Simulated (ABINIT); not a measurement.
Runs of ABINIT 10.8.3 (patched build) on LaS. The structure is cubic, space group Fm-3m (No. 225). Conventional cell: a = 5.854 Å, b = 5.854 Å, c = 5.854 Å, α = 90.00°, β = 90.00°, γ = 90.00°. Around La (site symmetry m-3m) lie 6 S at 2.93 Å. S (site symmetry m-3m) is surrounded by 6 La at 2.93 Å. 

| task | k mesh | mesh quality | gap on the mesh (eV) | pressure (GPa) |
| --- | --- | --- | --- | --- |
| single point | 3 × 3 × 3 | coarse | none | -2.8 |
| single point | 6 × 6 × 6 | not flagged | none | -3.7 |
| band structure | 8 × 8 × 8 | not flagged | none | (a) |
| single point | 5 × 5 × 5 | coarse | none | -3.6 |
| single point | 10 × 10 × 10 | not flagged | none | -3.6 |

Alike in all rows: level LDA; potentials or basis JTH PAW LDA v2.0; no spin polarisation; cell as given; cutoff (eV) 680; smearing fermi-dirac 0.05 eV.

Q: Fill in the values left out.

A: (a) -3.5.

Caveats: some runs use coarse meshes.

A k mesh can miss the band edges, and the runs leave out spin-orbit coupling on La.

A gap of «none» marks a metal or a gap under the smearing width.

Not every run made on this cell is shown here.

Wall time of the runs with 2 atoms in the input: LDA single point (4 runs), 5.2 to 43 s each; LDA band structure, 85 s. They ran on one thread of Arm Neoverse V2. Launch command: `abinit run.abi > log 2>&1`. Each time covers all that its run computed. The hosts were shared with other jobs.
